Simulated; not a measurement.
## GdSi2 (P6/mmm): couplings from the magnetic force theorem

The geometry is a structure from the Materials Project, held fixed and not relaxed.

Settings: PBE, 8×8×6 k mesh, Fermi–Dirac smearing of 0.05 eV. PAW means the program on its default frozen-core files. Site moments are integrated in spheres about the atoms.

The input and its command:

```yaml
crystal:
  lattice:
    - [4.0593057695, 0.0, 0.0]
    - [-2.0296528848, 3.5154619181, 0.0]
    - [0.0, 0.0, 4.07149625]
  atoms:
    - { symbol: Gd, position: [0.0, 0.0, 0.0], spin: 6.8 }
    - { symbol: Si, position: [0.6666666667, 0.3333333333, 0.5] }
    - { symbol: Si, position: [0.3333333333, 0.6666666667, 0.5] }
magnetization:
  spin_polarized: true
kpoints:
  mp_grid: { grid: [8, 8, 6] }
  band_path:
    path:
      - [0.0, 0.0, 0.0]
      - [0.5, 0.0, 0.0]
      - [0.3333333333, 0.3333333333, 0.0]
      - [0.0, 0.0, 0.0]
      - [0.0, 0.0, 0.5]
      - [0.5, 0.0, 0.5]
      - [0.3333333333, 0.3333333333, 0.5]
      - [0.0, 0.0, 0.5]
      - [0.5, 0.0, 0.5]
    npoints: 8
scf:
  occupations: { method: fermi_dirac, width: 0.05 }
hamiltonian:
  xc: pbe
  pseudopotentials: { kind: paw }
output:
  eigenvalues: false
  eigenstates:
    nscf_kmesh: { grid: [8, 8, 6] }
    top_band: c43
    exchange_couplings: { magnetic: [{ species: Gd }] }
```

Command: `dft run input.yaml --threads 2 --pin off --max-ram 6144MiB --backend cpu --events-out ev --progress --plain --runs-dir out`

Site moments (μB): Gd1 6.84, Si2 -0.05, Si3 -0.05. Cell moment 6.66 μB.

Couplings come from the force theorem (directions of the magnetic atoms constrained, all else relaxed) on a 8×8×6 mesh, with E = −Σ J e_i·e_j over ordered pairs of unit vectors, so positive J favours parallel moments.

```csv
pair,count,J PAW (meV)
Gd1–Gd at 4.06 Å,6,+2.29
Gd1–Gd at 4.07 Å,2,-1.32
Gd1–Gd at 5.75 Å,12,-1.25
Gd1–Gd at 7.03 Å,6,+0.28
"Gd1–Gd at 8.12 Å, set 1",6,+0.08
"Gd1–Gd at 8.12 Å, set 2",12,-0.21
Gd1–Gd at 8.14 Å,2,+0.24
Gd1–Gd at 9.08 Å,12,-0.12
```

Pairs at one distance with different couplings are listed as sets.

The program reports that this state isn't the lowest of its own couplings. The gain of the softest rotation is smaller than what its band sum leaves out of a whole turn, though, so more bands could change its sign.

The couplings come from one mesh, and their convergence in k wasn't tested.

Without U a semilocal functional puts the f levels too near the Fermi level, which can change moments and the order of magnetic states; site and cell moments are spin moments. Spin–orbit coupling is left out although heavy atoms are present. With open f shells a run can end in a state that isn't the lowest. The magnetic state is the one that this cell and start allow. It needn't be the compound's measured order, which may need a larger cell or be absent.

Time and hardware: the run behind this (3 atoms in its input) took 77 s (wall time) on 2 threads of Arm Neoverse V1, with a peak memory of 1.3 GiB. The host was shared with other jobs. The program was a development build.
